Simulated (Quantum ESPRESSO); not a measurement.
Crystal: InTe.

```xyz
2
Lattice="0.0000 3.0800 3.0800 3.0800 0.0000 3.0800 3.0800 3.0800 0.0000" Properties=species:S:1:pos:R:3 pbc="T T T"
Te    3.0800    3.0800    3.0800
In    0.0000    0.0000    0.0000
```

```yaml
Program: Quantum ESPRESSO 7.5
Task: phonons
Functional: LDA
Potentials_or_basis: JTH 2.0 LDA
Cutoff: 639 eV
Density_cutoff: 3823 eV
k_mesh: 6 × 6 × 6
Occupations: methfessel-paxton, width 0.272 eV
Spin: no spin polarisation
Form_of_the_LDA_correlation: PW92
Mixing_beta: 0.5
Most_SCF_iterations: 120
SCF_threshold: 4e-10 Ry
```

The cell and the atoms were relaxed first, to 28.29 Å³/atom (a = 4.309 Å, b = 4.309 Å, c = 4.309 Å, α = 60.00°, β = 60.00°, γ = 60.00°), and the response was taken there.

At L the frequencies are 68 83 83 89 89 123 cm⁻¹, at a pressure of 0.0 GPa.

Problem. How do the modes respond when the cell is scaled evenly, at fixed shape?

Solution. The highest mode has a Grüneisen parameter of 1.65 and moves by +4.0 cm⁻¹ per GPa. None of the listed modes softens on compression. The pressures give a bulk modulus of about 51 GPa.

Frequencies at 99 % and 101 % of the volume (pressures 0.6 and -0.5 GPa), ions relaxed:
```
mode  99 % (cm⁻¹)  101 % (cm⁻¹)  Grüneisen parameter
   1         71.7          64.0                 5.66
   2         84.9          80.1                 2.86
   3         84.9          80.1                 2.86
   4         90.8          86.8                 2.28
   5         90.8          86.8                 2.28
   6        125.1         121.1                 1.65
```

Modes are matched by their order; those that don't vary smoothly over the three volumes are left out.

Caveat: the k mesh is coarse; the mesh is thin for the phonons of a metal.

Cost: the LDA phonon run behind this needed 16 min of wall time on one thread of Arm Neoverse V1. The host was shared with other jobs.
